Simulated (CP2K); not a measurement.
# Sn2Pt (Fm-3m) in CP2K: convergence with eps scf

Aim: find how far eps scf must go before the results for Sn2Pt settle, at BLYP. This setting moves, with any that are tied to it; all else stays.

Program: CP2K 2026.2. These are calculated values, not measurements. Logs are shortened: lines on timing, memory, paths and dates and some standing lists are left out, and cuts for length are marked.

## 1. Starting point

It takes space group Fm-3m (No. 225, cubic). Conventional cell: a = 6.425 Å, b = 6.425 Å, c = 6.425 Å, α = 90.00°, β = 90.00°, γ = 90.00°. Around Pt (site symmetry m-3m) lie 8 Sn at 2.78 Å. Sn (site symmetry -43m) is surrounded by 4 Pt at 2.78 Å.

## 2. With eps scf 1.0E-3

Contents of sn2pt_converge.inp:

```
&GLOBAL
  PROJECT sn2pt_converge
  RUN_TYPE ENERGY_FORCE
  PRINT_LEVEL LOW
&END GLOBAL
&FORCE_EVAL
  METHOD QS
  STRESS_TENSOR ANALYTICAL
  &DFT
    BASIS_SET_FILE_NAME BASIS_MOLOPT_UZH
    POTENTIAL_FILE_NAME GTH_POTENTIALS
    &MGRID
      CUTOFF 450
      REL_CUTOFF 60
      NGRIDS 5
    &END MGRID
    &QS
      METHOD GPW
      EPS_DEFAULT 1.0E-9
    &END QS
    &KPOINTS
      SCHEME MONKHORST-PACK 6 6 6
      GAMMA_CENTERED T
      SYMMETRY T
      SYMMETRY_BACKEND SPGLIB
    &END KPOINTS
    &SCF
      SCF_GUESS ATOMIC
      EPS_SCF 1.0E-3
      MAX_SCF 100
      ADDED_MOS 15
      CHOLESKY OFF
      EPS_EIGVAL 1.0E-7
      &DIAGONALIZATION ON
        ALGORITHM STANDARD
      &END DIAGONALIZATION
      &MIXING ON
        METHOD BROYDEN_MIXING
        ALPHA 0.4
        BETA 1.5
        NBUFFER 8
      &END MIXING
      &SMEAR ON
        METHOD FERMI_DIRAC
        ELECTRONIC_TEMPERATURE [K] 580.226
      &END SMEAR
    &END SCF
    &XC
      &XC_FUNCTIONAL BLYP
      &END XC_FUNCTIONAL
    &END XC
    &PRINT
      &KPOINTS ON
      &END KPOINTS
      &MULLIKEN ON
      &END MULLIKEN
      &MO ON
        ENERGIES T
        OCCUPATION_NUMBERS T
        &EACH
          QS_SCF 0
        &END EACH
        ADD_LAST NUMERIC
      &END MO
    &END PRINT
  &END DFT
  &SUBSYS
    &CELL
      ABC 4.5431610691 4.5431610691 4.5431610691
      ALPHA_BETA_GAMMA 59.9999999995 59.9999999993 59.9999999993
      PERIODIC XYZ
    &END CELL
    &COORD
      SCALED
      Pt  0.0000000000 0.0000000000 0.0000000000
      Sn  0.7500000000 0.7500000000 0.7500000000
      Sn  0.2500000000 0.2500000000 0.2500000000
    &END COORD
    &KIND Pt
      BASIS_SET TZVP-MOLOPT-PBE-GTH-q18
      POTENTIAL GTH-PBE-q18
    &END KIND
    &KIND Sn
      BASIS_SET TZVP-MOLOPT-PBE-GTH-q4
      POTENTIAL GTH-PBE-q4
    &END KIND
    &PRINT
      &ATOMIC_COORDINATES ON
      &END ATOMIC_COORDINATES
      &CELL ON
      &END CELL
    &END PRINT
  &END SUBSYS
  &PRINT
    &FORCES ON
    &END FORCES
    &STRESS_TENSOR ON
    &END STRESS_TENSOR
  &END PRINT
&END FORCE_EVAL
```

Potentials or basis: GTH_POTENTIALS Pt GTH-PBE-q18, Sn GTH-PBE-q4; TZVP-MOLOPT-PBE-GTH basis.

The run is started by

```sh
> OMP_NUM_THREADS=1 cp2k.psmp -i sn2pt_converge.inp -o sn2pt_converge.out
```

It took 23 s on 1 thread of Intel Xeon Platinum 8488C (Sapphire Rapids), shared host; peak memory 0.39 GiB.

What came out:

- Free energy: -3457.0060 eV
- Pressure: 12.4 GPa
- Band gap on the k mesh: none (metal or under the smearing width)
- Mulliken charges: Pt -0.72; Sn +0.36 e

## 3. With eps scf 1.0E-4

Changes to sn2pt_converge.inp since step 2:

```diff
@@ -28,3 +28,3 @@
       SCF_GUESS ATOMIC
-      EPS_SCF 1.0E-3
+      EPS_SCF 1.0E-4
       MAX_SCF 100
```

Potentials or basis: GTH_POTENTIALS Pt GTH-PBE-q18, Sn GTH-PBE-q4; TZVP-MOLOPT-PBE-GTH basis.

The run is started by

```sh
> OMP_NUM_THREADS=1 cp2k.psmp -i sn2pt_converge.inp -o sn2pt_converge.out
```

Run time: 31 s. Hardware: 1 thread of Intel Xeon Platinum 8488C (Sapphire Rapids), shared host; peak memory 0.39 GiB.

Results:

* Free energy: -3457.0060 eV
* Pressure: 12.4 GPa
* Band gap on the k mesh: none (metal or under the smearing width)
* Mulliken charges: Pt -0.72; Sn +0.36 e

## 4. With eps scf 1.0E-5

Changes to sn2pt_converge.inp since step 3:

```diff
@@ -28,3 +28,3 @@
       SCF_GUESS ATOMIC
-      EPS_SCF 1.0E-4
+      EPS_SCF 1.0E-5
       MAX_SCF 100
```

The run is started by

```sh
> OMP_NUM_THREADS=1 cp2k.psmp -i sn2pt_converge.inp -o sn2pt_converge.out
```

Wall time 35 s (1 thread of Intel Xeon Platinum 8488C (Sapphire Rapids), shared host); peak memory 0.4 GiB.

What came out:

```yaml
Free_energy: -3457.0060 eV
Pressure: 12.4 GPa
Band_gap_on_the_k_mesh: none (metal or under the smearing width)
Mulliken_charges: Pt -0.72; Sn +0.36 e
```

## 5. With eps scf 1.0E-6

Changes to sn2pt_converge.inp since step 4:

```diff
@@ -28,3 +28,3 @@
       SCF_GUESS ATOMIC
-      EPS_SCF 1.0E-5
+      EPS_SCF 1.0E-6
       MAX_SCF 100
```

The run is started by

```sh
> OMP_NUM_THREADS=1 cp2k.psmp -i sn2pt_converge.inp -o sn2pt_converge.out
```

It took 39 s on 1 thread of Intel Xeon Platinum 8488C (Sapphire Rapids), shared host; peak memory 0.39 GiB.

It converged, with:

```
Free energy            : -3457.0060 eV
Pressure               : 12.4 GPa
Band gap on the k mesh : none (metal or under the smearing width)
Mulliken charges       : Pt -0.72; Sn +0.36 e
```

## 6. With eps scf 1.0E-7

Changes to sn2pt_converge.inp since step 5:

```diff
@@ -28,3 +28,3 @@
       SCF_GUESS ATOMIC
-      EPS_SCF 1.0E-6
+      EPS_SCF 1.0E-7
       MAX_SCF 100
```

Potentials or basis: GTH_POTENTIALS Pt GTH-PBE-q18, Sn GTH-PBE-q4; TZVP-MOLOPT-PBE-GTH basis.

The run is started by

```sh
> OMP_NUM_THREADS=1 cp2k.psmp -i sn2pt_converge.inp -o sn2pt_converge.out
```

Run time: 43 s. Hardware: 1 thread of Intel Xeon Platinum 8488C (Sapphire Rapids), shared host; peak memory 0.4 GiB.

The run converged. Its results:

```
Free energy            : -3457.0060 eV
Pressure               : 12.4 GPa
Band gap on the k mesh : none (metal or under the smearing width)
Mulliken charges       : Pt -0.72; Sn +0.36 e
```

## 7. With eps scf 1.0E-8

Changes to sn2pt_converge.inp since step 6:

```diff
@@ -28,3 +28,3 @@
       SCF_GUESS ATOMIC
-      EPS_SCF 1.0E-7
+      EPS_SCF 1.0E-8
       MAX_SCF 100
```

Potentials or basis: GTH_POTENTIALS Pt GTH-PBE-q18, Sn GTH-PBE-q4; TZVP-MOLOPT-PBE-GTH basis.

The run is started by

```sh
> OMP_NUM_THREADS=1 cp2k.psmp -i sn2pt_converge.inp -o sn2pt_converge.out
```

sn2pt_converge.out:

```text

 CP2K| version string:                                       CP2K version 2026.2
 CP2K| Input file name                                        sn2pt_converge.inp

 GLOBAL| Force Environment number                                              1
 GLOBAL| Basis set file name                                    BASIS_MOLOPT_UZH
 GLOBAL| Potential file name                                      GTH_POTENTIALS
 GLOBAL| MM Potential file name                                     MM_POTENTIAL
 GLOBAL| Coordinate file name                                      __STD_INPUT__
 GLOBAL| Method name                                                        CP2K
 GLOBAL| Project name                                             sn2pt_converge
 GLOBAL| Run type                                                   ENERGY_FORCE
 GLOBAL| FFT library                                                       FFTW3
[... 6 lines left out ...]
 GLOBAL| Total number of message passing processes                             1
 GLOBAL| Number of threads for this process                                    1
 GLOBAL| CPU model name                          Intel(R) Xeon(R) Platinum 8488C

 CELL| Volume [angstrom^3]:                                            66.307004
 CELL| Vector a [angstrom]:       4.543     0.000     0.000   |a| =     4.543161
 CELL| Vector b [angstrom]:       2.272     3.934     0.000   |b| =     4.543161
 CELL| Vector c [angstrom]:       2.272     1.311     3.709   |c| =     4.543161
 CELL| Angle (b,c), alpha [degree]:                                    60.000000
 CELL| Angle (a,c), beta  [degree]:                                    60.000000
 CELL| Angle (a,b), gamma [degree]:                                    60.000000
 CELL| Numerically orthorhombic:                                              NO
 CELL| Periodicity                                                           XYZ

 CELL_REF| Volume [angstrom^3]:                                        66.307004
 CELL_REF| Vector a [angstrom     4.543     0.000     0.000   |a| =     4.543161
 CELL_REF| Vector b [angstrom     2.272     3.934     0.000   |b| =     4.543161
 CELL_REF| Vector c [angstrom     2.272     1.311     3.709   |c| =     4.543161
 CELL_REF| Angle (b,c), alpha [degree]:                                60.000000
 CELL_REF| Angle (a,c), beta  [degree]:                                60.000000
[... 139 lines left out ...]
 MO| EIGENVALUES AND OCCUPATION NUMBERS FOR K POINT 1
 MO|
 MO|  Index      Eigenvalue [a.u.]        Eigenvalue [eV]             Occupation
 MO|      1              -3.313442             -90.163346               2.000000
 MO|      2              -1.645608             -44.779279               2.000000
 MO|      3              -1.645538             -44.777358               2.000000
 MO|      4              -1.645538             -44.777357               2.000000
 MO|      5              -0.063600              -1.730647               2.000000
 MO|      6               0.049553               1.348403               2.000000
[... 466 lines left out ...]
 MO|     27               1.148086              31.241012               0.000000
 MO|     28               1.196119              32.548055               0.000000
 MO| Sum:                                                              22.000000
 MO| E(Fermi):            0.323302 a.u.          8.797495 eV

 [... the levels of further k-points ...]

 !-----------------------------------------------------------------------------!
                     Mulliken Population Analysis

 #  Atom  Element  Kind  Atomic population                           Net charge
       1     Pt       1         18.719746                             -0.719746
       2     Sn       2          3.640128                              0.359872
       3     Sn       2          3.640126                              0.359874
 # Total charge                             26.000000                 -0.000000

 !-----------------------------------------------------------------------------!

 ENERGY| Total FORCE_EVAL ( QS ) energy [hartree]           -127.042637826964111

 FORCES| Atomic forces [hartree/bohr]
 FORCES|   Atom     x               y               z               |f|
 FORCES|      1 -1.02148419E-09 -3.10486920E-09  1.04876770E-10   3.27026632E-09
 FORCES|      2 -2.28171579E-08 -1.11540692E-08 -2.06017533E-09   2.54809788E-08
 FORCES|      3  2.40357860E-08  1.41068635E-08  2.01540852E-09   2.79425210E-08
 FORCES| Sum     1.97143913E-10 -1.52074857E-10  6.01099687E-11
 FORCES| Total atomic force                                       2.56136083E-10

 STRESS| Analytical stress tensor [bar]
 STRESS|                        x                   y                   z
 STRESS|      x        1.23800628769E+05  -5.05966426942E+00  -3.53647665658E+00
 STRESS|      y       -5.05966426942E+00   1.23806697153E+05  -2.07086390855E+00
 STRESS|      z       -3.53647665658E+00  -2.07086390855E+00   1.23807975935E+05
 STRESS| 1/3 Trace                                             1.23805100619E+05
 STRESS| Determinant                                           1.89764779750E+15

 STRESS| Eigenvectors and eigenvalues of the analytical stress tensor [bar]
 STRESS|                        1                   2                   3
 STRESS| Eigenvalues   1.23796322327E+05   1.23809397925E+05   1.23809581605E+05
 STRESS|      x           0.820139528014     -0.431896276027     -0.375282242244
 STRESS|      y           0.466185247072      0.124136899039      0.875934555609
 STRESS|      z           0.331726498794      0.893339597830     -0.303153249936
```

Wall time 45 s (1 thread of Intel Xeon Platinum 8488C (Sapphire Rapids), shared host); peak memory 0.4 GiB.

What came out:

```
Free energy            : -3457.0060 eV
Pressure               : 12.4 GPa
Band gap on the k mesh : none (metal or under the smearing width)
Mulliken charges       : Pt -0.72; Sn +0.36 e
```

## 8. Result

```csv
eps scf,"energy less the tightest run, at zero smearing (meV/atom)",SCF cycles,CPU time (s),peak memory (GiB)
1.0E-3,0.00,8,23,0.39
1.0E-4,0.00,12,31,0.39
1.0E-5,0.00,14,35,0.4
1.0E-6,0.00,16,39,0.39
1.0E-7,0.00,18,43,0.4
1.0E-8,0.00,19,45,0.4
```

Against the tightest run, the energy stays within 1 meV/atom from 1.0E-3 on. The tightest run that finished is the yardstick and may itself not be fully converged.

Caveats: the potentials were made for another functional, which shifts forces and pressure; the basis of atomic orbitals isn't converged, which shifts pressures, moduli and gaps.
